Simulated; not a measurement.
CuS:

```
CELL_PARAMETERS angstrom
3.62300 0.00000 0.00000
-1.81150 3.13761 0.00000
0.00000 0.00000 5.32036
ATOMIC_POSITIONS crystal
Cu 0.33333 0.66667 0.98421
S 0.66667 0.33333 0.89165
```

Measurements of this composition are mostly on another form, of space group No. 194.

```yaml
Program: an electronic-structure code
Task: relaxation of cell and atoms
Functional: RPBE
Potentials_or_basis: built-in PAW
Cutoff: "420 eV (not typed: the program's choice for these potentials)"
k_mesh: 9 × 9 × 5
Occupations: fermi-dirac, width 0.05 eV
Spin: no spin polarisation
```

At the start: volume 30.24 Å³/atom.

Q: Where does the relaxation end?

A: It ends after 7 steps and the volume is 33.71 Å³/atom (+11.5 %); space group P-6m2 (No. 187, to 0.05 Å).

Step by step:
```csv
step,energy change (eV),largest force (eV/Å),volume (Å³)
1,0.0000,0.1664,60.48
2,-0.0354,0.0415,62.37
3,-0.0886,0.2231,68.61
4,-0.1281,0.0089,66.98
5,-0.1286,0.0008,67.29
6,-0.1286,0.0029,67.42
7,-0.1298,0.0029,67.42
```

Final structure:
```
Cu S
1.0
     3.78689    0.00000    0.00000
    -1.89345    3.27955    0.00000
     0.00000    0.00000    5.42831
Cu S
1 1
Cartesian
  0.0000 2.1864 5.0899
  1.8934 1.0932 5.0929
```

Caveat: the plane-wave basis is chosen anew once the cell has moved, so the energies of steps on either side of that aren't comparable; this functional lacks dispersion, which binds the layers, so the pressure and a relaxed spacing across them are unreliable; the run has no spin polarisation; the PAW data sets come from PBE, with cores solved anew for the run's functional, which leaves a small shift of forces and pressure.

Cost: the RPBE cell relaxation behind this (2 atoms in its input) took 24 s of wall time on 2 threads of Arm Neoverse V1, with a peak memory of 0.4 GiB. Command: `dft run input.yaml --threads 2 --pin off --max-ram 5632MiB --backend cpu --events-out ev --progress --plain --runs-dir out`. The host was shared with other jobs. The program was a development build.
